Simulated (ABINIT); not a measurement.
# GaP (P6_3mc) in ABINIT: further runs

The runs below take GaP through band structure, with TB-mBJ, PBEsol, r2SCAN.

Everything below comes from runs of ABINIT 10.8.3 (patched build). Logs are shortened: lines on timing, memory, paths and dates and some standing lists are left out, and cuts for length are marked. The log counts tension as positive stress, the text compression.

## (1) The crystal as given

Symmetry: P6_3mc, No. 186, hexagonal system. Conventional cell: a = 3.842 Å, b = 3.842 Å, c = 6.333 Å, α = 90.00°, β = 90.00°, γ = 120.00°. Ga (site symmetry 3m) is surrounded by 4 P at 2.36 to 2.37 Å. Around P (site symmetry 3m) lie 4 Ga at 2.36 to 2.37 Å.

Measurements of this composition are mostly on another form, of space group No. 216.

## (2) Band structure, TB-mBJ

The input, run.abi:

```
# Datasets: ground state, then fixed potential
ndtset 2

# Pseudopotentials
pp_dirpath "./"
pseudos "Ga.hgh, P.hgh"

# Structure
acell 3*1.0
rprim
     7.2597965397     0.0000000000     0.0000000000
    -3.6298982698     6.2871682298     0.0000000000
     0.0000000000     0.0000000000    11.9675084254
ntypat 2
znucl 31 15
natom 4
typat 1 1 2 2
xred
     0.3333333333     0.6666666667     0.0000544900
     0.6666666667     0.3333333333     0.5000544900
     0.3333333333     0.6666666667     0.3739455100
     0.6666666667     0.3333333333     0.8739455100

# Plane-wave basis
ecut 789.130201 eV

# Exchange and correlation
ixc -208012
usekden 1

# Bands and occupations
occopt 3
tsmear 0.00183747

# SCF cycle
nstep 100
diemix 0.3
optforces 0
optstress 0

# Output
iomode 3
prtwf 0
prteig 0
prtebands 0
prtden1 1
prtkden1 1
prtvha1 1
prtvclmb1 1
prtpot1 1
prtelf1 1

# Dataset 1
kptopt1 1
ngkpt1 7 7 3
nshiftk1 1
shiftk1 0.0 0.0 0.0
nband1 12
tolvrs1 1.0e-9

# Dataset 2: bands along G-M-K-G-A-L-H-A
iscf2 -2
getden2 1
getkden2 1
nband2 18
nbdbuf2 4
tolwfr2 1.0e-11
kptopt2 -7
ndivsm2 6
prteig2 1
kptbounds2
     0.0000000000     0.0000000000     0.0000000000
     0.5000000000     0.0000000000     0.0000000000
     0.3333333333     0.3333333333     0.0000000000
     0.0000000000     0.0000000000     0.0000000000
     0.0000000000     0.0000000000     0.5000000000
     0.5000000000     0.0000000000     0.5000000000
     0.3333333333     0.3333333333     0.5000000000
     0.0000000000     0.0000000000     0.5000000000
```

Potentials or basis: HGH LDA.

On the command line:

```bash
$ abinit run.abi > log 2>&1
```

run.abo:

```text
.Version 10.8.3 of ABINIT
 DATASET    1 : space group P6_3 m c (#186); Bravais hP (primitive hexag.)
================================================================================
 Values of the parameters that define the memory need for DATASET  1.
     intxc =       0    ionmov =       0      iscf =       7    lmnmax =       6
     lnmax =       6     mgfft =      60  mpssoang =       3    mqgrid =    3001
     natom =       4  nloc_mem =       1    nspden =       1   nspinor =       1
    nsppol =       1      nsym =      12    n1xccc =       0    ntypat =       2
    occopt =       3   xclevel =       2
       mpw =        4109          nfft =       77760          nkpt =          16
================================================================================
================================================================================

 DATASET    2 : space group P6_3 m c (#186); Bravais hP (primitive hexag.)
================================================================================
 Values of the parameters that define the memory need for DATASET  2.
     intxc =       0    ionmov =       0      iscf =      -2    lmnmax =       6
     lnmax =       6     mgfft =      60  mpssoang =       3    mqgrid =    3001
     natom =       4  nloc_mem =       1    nspden =       1   nspinor =       1
    nsppol =       1      nsym =      12    n1xccc =       0    ntypat =       2
    occopt =       3   xclevel =       2
       mpw =        4110          nfft =       77760          nkpt =          69
================================================================================
================================================================================

--------------------------------------------------------------------------------
------------- Echo of variables that govern the present computation ------------
--------------------------------------------------------------------------------
 -outvars: echo values of preprocessed input variables --------
            acell      1.0000000000E+00  1.0000000000E+00  1.0000000000E+00 Bohr
              amu      6.97230000E+01  3.09737620E+01
           diemix      3.00000000E-01
             ecut      2.90000000E+01 Hartree
           getden1          0
           getden2          1
          getkden1          0
          getkden2          1
             iscf1          7
             iscf2         -2
                       outvar_i_n : Printing only first  50 k-points.
              ixc     -208012
           jdtset        1    2
                       outvar_i_n : Printing only first  50 k-points.
           kptopt1          1
           kptopt2         -7
         kptrlatt        7    0    0      0    7    0      0    0    3
          kptrlen1     3.59025253E+01
          kptrlen2     3.00000000E+01
            natom           4
            nband1         12
            nband2         18
           nbdbuf1          0
           nbdbuf2          4
           ndtset           2
           ndivsm1          0
           ndivsm2          6
            ngfft          36      36      60
             nkpt1         16
             nkpt2         69
            nstep         100
             nsym          12
           ntypat           2
           occopt           3
        optforces           0
        optstress           0
        prtebands           0
           prteig1          0
           prteig2          1
           prtelf1          1
           prtelf2          0
          prtkden           1
           prtpot1          1
           prtpot2          0
         prtvclmb1          1
         prtvclmb2          0
           prtvha1          1
           prtvha2          0
            prtwf           0
            rprim      7.2597965397E+00  0.0000000000E+00  0.0000000000E+00
                      -3.6298982698E+00  6.2871682298E+00  0.0000000000E+00
                       0.0000000000E+00  0.0000000000E+00  1.1967508425E+01
           shiftk1     0.00000000E+00  0.00000000E+00  0.00000000E+00
[... 697 lines left out ...]
 Non-SCF case, kpt   68 (  0.02564  0.02564  0.50000), residuals and eigenvalues=
  2.73E-12  5.94E-12  2.33E-12  5.36E-12  8.62E-12  5.91E-12  1.51E-12  5.10E-12
  7.19E-12  3.28E-12  2.01E-12  6.79E-12  3.90E-12  6.73E-12  4.78E-11  1.54E-10
  3.02E-06  3.63E-05
 -2.6998E-01 -2.6998E-01  1.5068E-02  1.5068E-02  1.2262E-01  1.2262E-01
  1.2645E-01  1.2645E-01  2.6862E-01  2.6862E-01  3.3288E-01  3.3288E-01
  3.3782E-01  3.3782E-01  4.0788E-01  4.0788E-01  5.2239E-01  5.2342E-01
 Non-SCF case, kpt   69 (  0.00000  0.00000  0.50000), residuals and eigenvalues=
  4.05E-12  4.62E-12  5.85E-12  5.61E-12  1.56E-12  7.67E-12  6.53E-12  3.58E-12
  5.12E-12  3.52E-12  2.65E-12  2.58E-12  6.23E-12  3.58E-12  1.29E-10  2.83E-10
  4.27E-08  8.33E-05
 -2.7072E-01 -2.7072E-01  1.5248E-02  1.5248E-02  1.2777E-01  1.2777E-01
  1.2777E-01  1.2777E-01  2.6358E-01  2.6358E-01  3.3511E-01  3.3511E-01
  3.3511E-01  3.3511E-01  4.0845E-01  4.0845E-01  5.2806E-01  5.2905E-01

Result for kinetic energy density :

--------------------------------------------------------------------------------
 Total kinetic energy density [Ha/Bohr^3]
)     Maximum=    1.3671E-01  at reduced coord.    0.7222    0.4167    0.9000
)     Minimum=    8.9542E-04  at reduced coord.    0.0000    0.0000    0.1667
   Integrated=    7.0593E+00
--------------------------------------------------------------------------------

--- !ResultsGS
iteration_state: {dtset: 2, }
comment   : Summary of ground state results
lattice_vectors:
- [  7.2597965,   0.0000000,   0.0000000, ]
- [ -3.6298983,   6.2871682,   0.0000000, ]
- [  0.0000000,   0.0000000,  11.9675084, ]
lattice_lengths: [   7.25980,    7.25980,   11.96751, ]
lattice_angles: [ 90.000,  90.000, 120.000, ] # degrees, (23, 13, 12)
lattice_volume:   5.4623971E+02
convergence: {deltae:  0.000E+00, res2:  0.000E+00, residm:  9.998E-12, diffor:  0.000E+00, }
etotal    :  -1.35512642E+01
entropy   :   0.00000000E+00
fermie    :   1.91862548E-01
cartesian_stress_tensor: null
pressure_GPa: null
xred      :
- [  3.3333E-01,   6.6667E-01,   5.4490E-05, Ga]
- [  6.6667E-01,   3.3333E-01,   5.0005E-01, Ga]
- [  3.3333E-01,   6.6667E-01,   3.7395E-01,  P]
- [  6.6667E-01,   3.3333E-01,   8.7395E-01,  P]
cartesian_forces: null
force_length_stats: {min: null, max: null, mean: null, }
...

 Integrated electronic density in atomic spheres:
 ------------------------------------------------
 Atom  Sphere_radius  Integrated_density
    1        2.00000          1.04414811
    2        2.00000          1.04414811
    3        2.00000          2.81701773
    4        2.00000          2.81701773
================================================================================

 ----iterations are completed or convergence reached----

 Mean square residual over all n,k,spin=   51.989E-13; max=  99.976E-13
 reduced coordinates (array xred) for    4 atoms
       0.333333333333      0.666666666667      0.000054490000
       0.666666666667      0.333333333333      0.500054490000
       0.333333333333      0.666666666667      0.373945510000
       0.666666666667      0.333333333333      0.873945510000

 cartesian coordinates (angstrom) at end:
    1      0.00000000001764     2.21801743071095     0.00034508150422
    2      1.92085944100653     1.10900871535547     3.16681144436172
    3      0.00000000001764     2.21801743071095     2.36817175791318
    4      1.92085944100653     1.10900871535547     5.53463812077068
 length scales=  1.000000000000  1.000000000000  1.000000000000 bohr
              =  0.529177210544  0.529177210544  0.529177210544 angstroms
 Eigenvalues (hartree) for nkpt=  69  k points:
 kpt#   1, nband= 18, wtk=  1.00000, kpt=  0.0000  0.0000  0.0000 (reduced coord)
  -0.29656   -0.22823   -0.08097    0.10890    0.10890    0.14495    0.15197    0.15197
   0.23454    0.26183    0.30676    0.30676    0.32257    0.37578    0.37578    0.45461
   0.45461    0.51902
 kpt#   2, nband= 18, wtk=  1.00000, kpt=  0.0455  0.0000  0.0000 (reduced coord)
  -0.29575   -0.22753   -0.08048    0.10232    0.10737    0.14367    0.14563    0.15095
   0.24057    0.26606    0.30565    0.30886    0.32516    0.37511    0.37881    0.44816
   0.45292    0.50545
 kpt#   3, nband= 18, wtk=  1.00000, kpt=  0.0909  0.0000  0.0000 (reduced coord)
  -0.29335   -0.22548   -0.07910    0.08604    0.10312    0.12823    0.14147    0.14801
   0.25364    0.27498    0.30491    0.31477    0.33200    0.37488    0.38763    0.43317
   0.44909    0.49683
 kpt#   4, nband= 18, wtk=  1.00000, kpt=  0.1364  0.0000  0.0000 (reduced coord)
  -0.28939   -0.22215   -0.07703    0.06560    0.09698    0.10630    0.13685    0.14351
   0.26205    0.28425    0.31165    0.32326    0.33805    0.38118    0.40149    0.41602
   0.44579    0.48164
 kpt#   5, nband= 18, wtk=  1.00000, kpt=  0.1818  0.0000  0.0000 (reduced coord)
[... 245 lines left out ...]
   0.29195    0.29195    0.32279    0.32279    0.36102    0.36102    0.39899    0.39899
   0.51351    0.51406
 kpt#  67, nband= 18, wtk=  1.00000, kpt=  0.0513  0.0513  0.5000 (reduced coord)
  -0.26779   -0.26779    0.01425    0.01425    0.11003    0.11003    0.12251    0.12251
   0.28027    0.28027    0.32769    0.32769    0.34640    0.34640    0.40497    0.40497
   0.51839    0.52255
 kpt#  68, nband= 18, wtk=  1.00000, kpt=  0.0256  0.0256  0.5000 (reduced coord)
  -0.26998   -0.26998    0.01507    0.01507    0.12262    0.12262    0.12645    0.12645
   0.26862    0.26862    0.33288    0.33288    0.33782    0.33782    0.40788    0.40788
   0.52239    0.52342
 kpt#  69, nband= 18, wtk=  1.00000, kpt=  0.0000  0.0000  0.5000 (reduced coord)
  -0.27072   -0.27072    0.01525    0.01525    0.12777    0.12777    0.12777    0.12777
   0.26358    0.26358    0.33511    0.33511    0.33511    0.33511    0.40845    0.40845
   0.52806    0.52905

== END DATASET(S) ==============================================================
================================================================================

 -outvars: echo values of variables after computation  --------
            acell      1.0000000000E+00  1.0000000000E+00  1.0000000000E+00 Bohr
           etotal1    -1.3551264183E+01
            fcart1     9.9999999999E+99  9.9999999999E+99  9.9999999999E+99
                       9.9999999999E+99  9.9999999999E+99  9.9999999999E+99
                       9.9999999999E+99  9.9999999999E+99  9.9999999999E+99
                       9.9999999999E+99  9.9999999999E+99  9.9999999999E+99
            rprim      7.2597965397E+00  0.0000000000E+00  0.0000000000E+00
                      -3.6298982698E+00  6.2871682298E+00  0.0000000000E+00
                       0.0000000000E+00  0.0000000000E+00  1.1967508425E+01
           strten1     9.9999999999E+99  9.9999999999E+99  9.9999999999E+99
                       9.9999999999E+99  9.9999999999E+99  9.9999999999E+99
           xangst      1.7638700721E-11  2.2180174307E+00  3.4508150422E-04
                       1.9208594410E+00  1.1090087154E+00  3.1668114444E+00
                       1.7638700721E-11  2.2180174307E+00  2.3681717579E+00
                       1.9208594410E+00  1.1090087154E+00  5.5346381208E+00
             xred      3.3333333333E-01  6.6666666667E-01  5.4490000000E-05
                       6.6666666667E-01  3.3333333333E-01  5.0005449000E-01
                       3.3333333333E-01  6.6666666667E-01  3.7394551000E-01
                       6.6666666667E-01  3.3333333333E-01  8.7394551000E-01
 Calculation completed.
```

Run time: 3.6 min. Hardware: 1 thread of Intel Xeon 6975P-C (Granite Rapids), shared host; peak memory 0.16 GiB.

Results:

```yaml
Band_gap_on_the_k_mesh: 2.25 eV, direct
Band_gap_along_the_path: 2.25 eV, direct
Valence_electrons_inside_the_program's_atomic_spheres: Ga 1.04; P 2.82
```

Levels at the corners of the path, in eV from the valence-band top:
```
point  band 5  band 6  band 7  band 8  band 9  band 10  band 11  band 12
    Γ   -1.17   -0.19    0.00    0.00    2.25     2.99     4.21     4.21
    M   -3.89   -2.55   -2.23   -1.12    2.25     3.70     4.37     5.20
    K   -4.32   -2.87   -2.87   -2.66    2.93     5.80     5.80     7.14
    Γ   -1.17   -0.19    0.00    0.00    2.25     2.99     4.21     4.21
    A   -0.66   -0.66   -0.66   -0.66    3.04     3.04     4.98     4.98
    L   -2.00   -2.00   -1.95   -1.95    2.46     2.46     3.68     3.68
    H   -3.65   -3.65   -1.62   -1.62    3.22     3.22     5.44     5.44
    A   -0.66   -0.66   -0.66   -0.66    3.04     3.04     4.98     4.98
```

Caveat: the constant c of TB-mBJ comes from the pseudo density here, which moves gaps by up to 0.3 eV between sets of potentials; the potentials were made for another functional, which shifts forces and pressure; HGH potentials are hard and often keep d shells in the core, so these values are rough.

## (3) Band structure, PBEsol

Changes to run.abi since step 2:

```diff
@@ -5,3 +5,3 @@
 pp_dirpath "./"
-pseudos "Ga.hgh, P.hgh"
+pseudos "Ga.GGA_PBE-JTH.xml, P.GGA_PBE-JTH.xml"
 
@@ -24,7 +24,8 @@
 # Plane-wave basis
-ecut 789.130201 eV
+ecut 544.227725 eV
+pawecutdg 40.0
+pawxcdev 0
 
 # Exchange and correlation
-ixc -208012
-usekden 1
+ixc -116133
 
@@ -36,5 +37,2 @@
 nstep 100
-diemix 0.3
-optforces 0
-optstress 0
 
@@ -46,3 +44,2 @@
 prtden1 1
-prtkden1 1
 prtvha1 1
@@ -50,3 +47,2 @@
 prtpot1 1
-prtelf1 1
 
@@ -54,6 +50,6 @@
 kptopt1 1
-ngkpt1 7 7 3
+ngkpt1 8 8 4
 nshiftk1 1
 shiftk1 0.0 0.0 0.0
-nband1 12
+nband1 22
 tolvrs1 1.0e-9
@@ -63,4 +59,3 @@
 getden2 1
-getkden2 1
-nband2 18
+nband2 28
 nbdbuf2 4
@@ -70,2 +65,3 @@
 prteig2 1
+prtvol2 -3
 kptbounds2
```

Potentials or basis: JTH PAW PBE v2.0.

On the command line:

```bash
$ abinit run.abi > log 2>&1
```

run.abo:

```text
.Version 10.8.3 of ABINIT
 DATASET    1 : space group P6_3 m c (#186); Bravais hP (primitive hexag.)
================================================================================
 Values of the parameters that define the memory need for DATASET  1.
     intxc =       0    ionmov =       0      iscf =      17    lmnmax =      18
     lnmax =       6     mgfft =      50  mpssoang =       3    mqgrid =    3408
     natom =       4  nloc_mem =       2    nspden =       1   nspinor =       1
    nsppol =       1      nsym =      12    n1xccc =       1    ntypat =       2
    occopt =       3   xclevel =       2
       mpw =        2358          nfft =       45000          nkpt =          30
 PAW method is used; the additional fine FFT grid is defined by:
   mgfftf=        72    nfftf =    145800
================================================================================
================================================================================
[... 1432 lines left out ...]
================================================================================

 -outvars: echo values of variables after computation  --------
            acell      1.0000000000E+00  1.0000000000E+00  1.0000000000E+00 Bohr
           etotal1    -1.7149252377E+02
            fcart1    -3.7089816614E-29  2.7837960288E-28 -2.2404005599E-05
                      -3.7089816614E-29  2.7837960288E-28 -2.2404005599E-05
                       1.1126944984E-28 -3.2120723409E-28  2.2404005599E-05
                      -3.7089816614E-29 -2.3555197167E-28  2.2404005599E-05
            rprim      7.2597965397E+00  0.0000000000E+00  0.0000000000E+00
                      -3.6298982698E+00  6.2871682298E+00  0.0000000000E+00
                       0.0000000000E+00  0.0000000000E+00  1.1967508425E+01
           strten1     1.5010457329E-05  1.5010457119E-05  1.6508238433E-05
                       0.0000000000E+00  0.0000000000E+00 -4.6295433052E-14
           xangst      1.7638700721E-11  2.2180174307E+00  3.4508150422E-04
                       1.9208594410E+00  1.1090087154E+00  3.1668114444E+00
                       1.7638700721E-11  2.2180174307E+00  2.3681717579E+00
                       1.9208594410E+00  1.1090087154E+00  5.5346381208E+00
             xred      3.3333333333E-01  6.6666666667E-01  5.4490000000E-05
                       6.6666666667E-01  3.3333333333E-01  5.0005449000E-01
                       3.3333333333E-01  6.6666666667E-01  3.7394551000E-01
                       6.6666666667E-01  3.3333333333E-01  8.7394551000E-01
 Calculation completed.
```

Wall time 3.9 min (1 thread of AMD EPYC, shared host); peak memory 0.18 GiB.

Results:

| Quantity | Value |
| --- | --- |
| Free energy | -4666.5493 eV |
| Pressure | -0.5 GPa |
| Band gap on the k mesh | 1.27 eV, direct |
| Band gap along the path | 1.27 eV, direct |
| Valence electrons inside the program's atomic spheres | Ga 11.08; P 1.56 |

Levels at the corners of the path, in eV from the valence-band top:
| point | band 16 | band 17 | band 18 | band 19 | band 20 | band 21 |
| --- | --- | --- | --- | --- | --- | --- |
| Γ | -0.19 | 0.00 | 0.00 | 1.27 | 1.76 | 3.58 |
| M | -2.78 | -2.52 | -1.22 | 1.41 | 2.79 | 3.70 |
| K | -3.17 | -3.17 | -2.92 | 2.07 | 4.95 | 4.95 |
| Γ | -0.19 | 0.00 | 0.00 | 1.27 | 1.76 | 3.58 |
| A | -0.71 | -0.71 | -0.71 | 2.05 | 2.05 | 4.35 |
| L | -2.21 | -2.13 | -2.13 | 1.58 | 1.58 | 2.93 |
| H | -4.03 | -1.76 | -1.76 | 2.38 | 2.38 | 4.69 |
| A | -0.71 | -0.71 | -0.71 | 2.05 | 2.05 | 4.35 |

Caveat: the PAW data sets were made with another functional, which shifts forces and pressure a little. A hybrid or GW would open this gap; PBEsol tends to underestimate it.

(Part 1 of 2 ends here.)
